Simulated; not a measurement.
## ZrIr₃

```yaml
crystal:
  lattice:
    - [3.94000, 0.00000, 0.00000]
    - [0.00000, 3.94000, 0.00000]
    - [0.00000, 0.00000, 3.94000]
  atoms:
    - { symbol: Zr, position: [0.00000, 0.00000, 0.00000] }
    - { symbol: Ir, position: [0.00000, 0.50000, 0.50000] }
    - { symbol: Ir, position: [0.50000, 0.00000, 0.50000] }
    - { symbol: Ir, position: [0.50000, 0.50000, 0.00000] }
```

Atoms are numbered in the order listed.

The geometry is COD entry 1523584, unchecked; take it as a test cell.

Spin polarisation is left out, and whether a magnetic state lies lower isn't shown here.

No spin–orbit coupling, which matters for the heavy atoms here.

Levels of theory: DFT, LDA, all-electron LAPW, scalar-relativistic; DFT, LDA, PAW with the program's default frozen-core files, scalar-relativistic.

For LAPW: a Γ-centred 9×9×9 k mesh, Fermi–Dirac smearing of 0.03 eV, basis error target 1 meV/atom, no spin polarisation. PAW takes a cutoff of 420 eV at this cell (files made with PBE, cores remade for this functional). The runs share mesh, smearing and spin set-up. Values come from LAPW unless marked.

```
Band gap                                          : none: with an odd electron count and no spin polarisation the bands can't all be full, a metal in this set-up (in compounds, spin order or a distortion in a larger cell can open a gap)
Density of states at the Fermi level (0.2 eV bin) : 2.82 states/eV per cell
Bader charges (from the PAW run)                  : Zr1 +1.68, Ir2 -0.56 e
Volume per atom                                   : 15.29 Å³
```

Task: Predict this quantity. Löwdin charges (with 0.55 e of the cell spilling out of the atomic basis, so their sizes and signs hang on that basis).

Result: Zr1 -0.06, Ir2 0.20 e.

Task: Give the computed value. Pressure at this cell.

Result: -6.70 GPa.

Of two timed runs behind this (inputs of 4 atoms), the shorter took 27 s of wall time and the longer 2.8 min, on one thread of Arm Neoverse V2. Launch command: `dft run input.yaml --threads 1 --pin off --max-ram 4096MiB --backend cpu --events-out ev --progress --plain --runs-dir out`. The hosts were shared, so the times are rough. The program was a development build.
